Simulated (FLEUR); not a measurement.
CrB2:

```
CELL_PARAMETERS angstrom
2.97000 0.00000 0.00000
-1.48500 2.57210 0.00000
0.00000 0.00000 3.07000
ATOMIC_POSITIONS crystal
Cr 0.00000 0.00000 0.00000
B 0.66667 0.33333 0.50000
B 0.33333 0.66667 0.50000
```

Base run:

- Program: FLEUR MaX-R8.1 (later development tree)
- Functional: PBEsol
- Potentials or basis: all-electron
- Basis: FLAPW
- Kmax: 4.83 1/bohr
- k mesh: 8 × 8 × 7
- Occupations: fermi-dirac, width 0.05 eV
- Spin: collinear spin, ferromagnetic start
- Starting moments: [3.001, 0.0, 0.0] μB
- Hubbard terms: Cr d U = 5 eV

Its results: band gap on the k mesh none (metal or under the smearing width); net moment 2.66 μB per cell; site moments Cr +2.90; B -0.09 μB.

The run is repeated on the same cell with these changes: hubbard terms from Cr d U = 5 eV to Cr d U = 2 eV. What comes out?

Band gap on the k mesh none (metal or under the smearing width); net moment 2.08 μB per cell; site moments Cr +2.22; B -0.05 μB.

Caveats: a cell with one magnetic atom can't hold antiferromagnetic order, which such compounds often take; the U is typed as a test and isn't derived for this compound.

Time and hardware: of two timed runs behind this (PBEsol+U single point; inputs of 3 atoms), the shorter took 99 s of wall time and the longer 1.8 min, on one thread of Arm Neoverse V1. Launch command: `inpgen -f crystal.txt -profile fastHighL; fleur_MPI`. The hosts were shared, so the times are rough.
